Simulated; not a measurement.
**AlAs (F-43m), a vibration from a frozen displacement**

Level of theory: DFT LDA, scalar-relativistic, plane waves, PAW. Cutoff 420 eV, Γ-centred 8×8×8 k-points, Gaussian smearing of 0.05 eV. No spin polarisation. Energies are free energies at this smearing, counted from the undisturbed cell; pressure is positive in compression.

The starting cell (as given, not relaxed at this level; it stands at -1.2 GPa):

```
Al As
1.0
     0.00000    2.83040    2.83040
     2.83040    0.00000    2.83040
     2.83040    2.83040    0.00000
Al As
1 1
Direct
  0.00000 0.00000 0.00000
  0.75000 0.75000 0.75000
```

Every Al atom is moved by x along the Cartesian unit vector (0.707, -0.707, 0.000); the cell and all other atoms stay fixed. The cell's volume is 45.35 Å³; the moved atoms weigh 26.982 u together and the others 74.922 u. Some rows repeat others by symmetry and weren't run.

```
  x (Å)  ΔE (meV/cell) total force on the moved atoms along the move (eV/Å) pressure (GPa)
-0.3000         412.50                                                2.7966          1.2466
-0.2625         314.57                                                2.4278          0.6509
-0.2250         230.32                                                2.0667          0.1421
-0.1875         159.48                                                1.7123         -0.2827
-0.1500         101.83                                                1.3634         -0.6264
-0.1125          57.17                                                1.0188         -0.8913
-0.0750          25.38                                                0.6774         -1.0792
 0.0000           0.00                                                0.0000         -1.2288
 0.0750          25.38                                               -0.6774         -1.0792
 0.1125          57.17                                               -1.0188         -0.8913
 0.1500         101.83                                               -1.3634         -0.6264
 0.1875         159.48                                               -1.7123         -0.2827
 0.2250         230.32                                               -2.0667          0.1421
 0.2625         314.57                                               -2.4278          0.6509
 0.3000         412.50                                               -2.7966          1.2466
```

**Question.** What frequency belongs to this motion?

**Answer.** The force constant is k = −dF/dx = 9.032 eV/Å², from the parabola through x = -0.0750, 0 and 0.0750. In every cell the moved atoms swing against the rest, so the mass is μ = m₁m₂/(m₁ + m₂) = 19.837 u, and ν̃ = 521.5 cm⁻¹ × √(|k|/μ) = 352 cm⁻¹, at this cell's pressure of -1.2 GPa. To first order in x, and within 1 %, the force on every atom lies along the move and, within each of the two groups, in proportion to the atom's mass, so this is itself a mode at the zone centre of this cell, taken without macroscopic field (the transverse frequency in a polar insulator).

**Question.** How far does the harmonic law reach?

**Answer.** At x = -0.300 Å, kx²/2 = 406.44 meV against the computed 412.50 meV (+1.5 %): the well is still close to harmonic there.

**Question.** The pressure changes with x². What does that say about the frequency under compression?

**Answer.** With E = k(V)x²/2, k ∝ V^(−2γ) and x scaling with the cell as V^(1/3), P − P0 = −∂E/∂V = (2γ − 2/3) ΔE/V. At x = 0.1125 Å, V(P − P0) = 45.35 × 0.33754 / 160.2 eV = 95.54 meV and ΔE = 57.17 meV, so γ = 1/3 + V(P − P0)/(2ΔE) = 1.17. This is the Grüneisen parameter of the motion under uniform scaling of the cell: shrinking the cell evenly by 1 % in volume raises the frequency by about 1.17 %.

Timing: 8 of the runs behind this (LDA single point; inputs of 2 atoms) needed 1.8 to 8.8 s of wall time each (median 8.3 s), on one thread (processor not recorded). Launch command: `dft run input.yaml --threads 1 --pin off --max-ram 1228MiB --backend cpu --events-out ev --progress --plain --runs-dir out`. The program was a development build.
